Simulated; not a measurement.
**Gradients around a point defect in ZnO with Be replacing Zn**

Defect: Be replacing Zn, neutral cell, 32 atoms; a supercell of ZnO (wurtzite type, P6_3mc) built from a COD entry, with all atoms left at the host's positions.

```cif
data_BeZn15O16
_symmetry_space_group_name_H-M 'P3m1'
_symmetry_Int_Tables_number 156
_cell_length_a 6.4986
_cell_length_b 6.4986
_cell_length_c 10.4114
_cell_angle_alpha 90.000
_cell_angle_beta 90.000
_cell_angle_gamma 120.000
loop_
_atom_site_label
_atom_site_type_symbol
_atom_site_symmetry_multiplicity
_atom_site_Wyckoff_symbol
_atom_site_fract_x
_atom_site_fract_y
_atom_site_fract_z
Be Be 1 a 0.0000 0.0000 0.2500
Zn2 Zn 1 a 0.0000 0.0000 0.7500
Zn3 Zn 3 d 0.0000 0.5000 0.2500
Zn4 Zn 3 d 0.0000 0.5000 0.7500
Zn9 Zn 3 d 0.1667 0.8333 0.0000
Zn10 Zn 3 d 0.1667 0.8333 0.5000
Zn15 Zn 1 c 0.6667 0.3333 0.0000
Zn16 Zn 1 c 0.6667 0.3333 0.5000
O17 O 3 d 0.1667 0.8333 0.1895
O18 O 3 d 0.1667 0.8333 0.6895
O23 O 1 c 0.6667 0.3333 0.1895
O24 O 1 c 0.6667 0.3333 0.6895
O25 O 1 a 0.0000 0.0000 0.4395
O26 O 1 a 0.0000 0.0000 0.9395
O27 O 3 d 0.0000 0.5000 0.4395
O28 O 3 d 0.0000 0.5000 0.9395
```

One atom of each set is listed.

Level of theory: DFT, PBE, plane waves and PAW, scalar-relativistic, 420 eV cutoff, Γ-centred 3×3×2 k-points, Fermi–Dirac smearing 0.01 eV.

V_zz is the principal component of the electric field gradient with the largest magnitude, η = (V_xx − V_yy)/V_zz and C_Q = eQV_zz/h.

Moments used: Q(9Be) = 52.88 mb; Q(17O) = -25.58 mb; Q(67Zn) = 122.0 mb.

The last gradient column comes from a run on the pure host: its own cell of 4 atoms at the same lattice, PBE, 12×12×7 k-points, atoms as given. Small differences can come from the two k-meshes. Its pressure is 5 GPa.

(1) What gradients do the nuclei at and around the defect feel?

Answers

(1) The run is not spin-polarised.

| site | atoms alike | distance (Å) | to the next image (Å) | V_zz (10²¹ V/m²) | η | C_Q (MHz) | V_zz (η) in the pure host |
| --- | --- | --- | --- | --- | --- | --- | --- |
| Be | 1 | 0.00 | 6.50 | 0.014 | 0.00 | 0.017 | Zn 0.095 (0.00) |
| O25 | 1 | 1.97 | 6.79 | 0.44 | 0.00 | -0.271 | -0.18 (0.00) |
| O17 | 3 | 1.98 | 5.00 | 0.65 | 0.43 | -0.401 | -0.18 (0.00) |
| Zn9 | 3 | 3.21 | 5.60 | 0.16 | 0.11 | 0.469 | 0.095 (0.00) |
| Zn10 | 3 | 3.21 | 5.60 | 0.13 | 1.00 | 0.386 | 0.095 (0.00) |
| O26 | 1 | 3.23 | 7.18 | -0.23 | 0.00 | 0.142 | -0.18 (0.00) |
| O24 | 1 | 5.92 | 5.92 | -0.18 | 0.00 | 0.113 | -0.18 (0.00) |
| Zn4 | 3 | 6.14 | 6.14 | 0.11 | 0.01 | 0.321 | 0.095 (0.00) |

The nearest sites are listed, then the nearest (where missing) and the farthest of each element: 8 of 16 sites, with |V_zz| up to 0.23 on the others.

Against the pure host, among the host's own atoms, the gradient tensor moves most on O25 at 1.97 Å, by 0.62 along its most changed direction (V_zz from -0.18 to 0.44); on Zn4, the farthest listed (6.14 Å), it moves by 0.02. On O17 the largest value lies along another axis than in the host, so the two V_zz can't be compared directly. On O25 the defect's part outweighs the host's, and V_zz turns sign along the same axis.

The impurity has 4 O at 1.97–1.98 Å; also 1 O at 3.23 Å.

The defect repeats with the cell of 32 atoms, so it feels its images. O24 and Zn4 lie about as near to a second image as to the first, so V_zz and η there (zeros too) aren't those beside a lone defect. With a gap of 0.9 eV on this mesh, small gradients can still move by 0.1 × 10²¹ V/m² or more as the k-mesh gets denser. The neighbours have not yet relaxed around the defect (largest force 2.3 eV/Å), and relaxing can change the values around it severalfold. Where η is near 1 the sign of V_zz means little.

Hardware: 1 thread of Arm Neoverse V2 (aarch64; 8 cores open to the job, memory cap 3.0 GiB, no GPU), a shared host with a load of 0.5 a core. Wall time 65 s, CPU time 65 s, peak memory 0.83 GiB.
